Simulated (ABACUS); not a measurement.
Crystal: HCl.

```
Cl H
1.0
     0.00000    2.67500    2.85500
     2.51500    0.00000    2.85500
     2.51500    2.67500    0.00000
Cl H
1 1
Direct
  0.50000 0.50000 0.50000
  0.00000 0.00000 0.00000
```

| Property | Result |
| --- | --- |
| Program | ABACUS 3.10.1 |
| Task | single point |
| Functional | PBE |
| Potentials or basis | PseudoDojo NC SR 0.4.1 PBE standard |
| Cutoff | 993 eV |
| Density cutoff | 3973 eV |
| Basis | plane waves |
| k mesh | 9 × 9 × 9 |
| Occupations | fermi-dirac, width 0.05 eV |
| Spin | no spin polarisation |

On this cell: pressure -9.2 GPa; largest force under 0.003 eV/Å; band gap on the k mesh none (metal or under the smearing width).

The same run follows on a disturbed copy (atoms moved at random, drawn with an rms of 0.05 Å):

```
Cl H
1.0
     0.00000    2.67500    2.85500
     2.51500    0.00000    2.85500
     2.51500    2.67500    0.00000
Cl H
1 1
Direct
  0.49371 0.49186 0.50811
  0.00358 0.01253 0.99883
```

Problem. What changes?

Solution. The energy (extrapolated to zero smearing) moves by -4.7 meV/atom; pressure -9.2 GPa; largest force 0.241 eV/Å; band gap on the k mesh none (metal or under the smearing width).

Forces in eV/Å, atoms in the order of the input:
```
Cl  -0.186 -0.006 -0.152
H    0.186  0.006  0.152
```

Stress tensor (GPa, compression positive):
```
-14.39   0.00   0.08
  0.00  -8.36   0.00
  0.08   0.00  -4.90
```

The energy falls, though the first cell shows no forces: that form is unstable against this distortion, unless noise or another electronic state is at work.

Of two timed runs behind this (PBE single point; inputs of 2 atoms), the shorter took 25 s of wall time and the longer 57 s, on 4 MPI ranks of Intel Xeon Platinum 8375C (Ice Lake). Launch command: `OMP_NUM_THREADS=1 mpirun -np 4 abacus > log`. The hosts were shared with other jobs, which can slow a run.
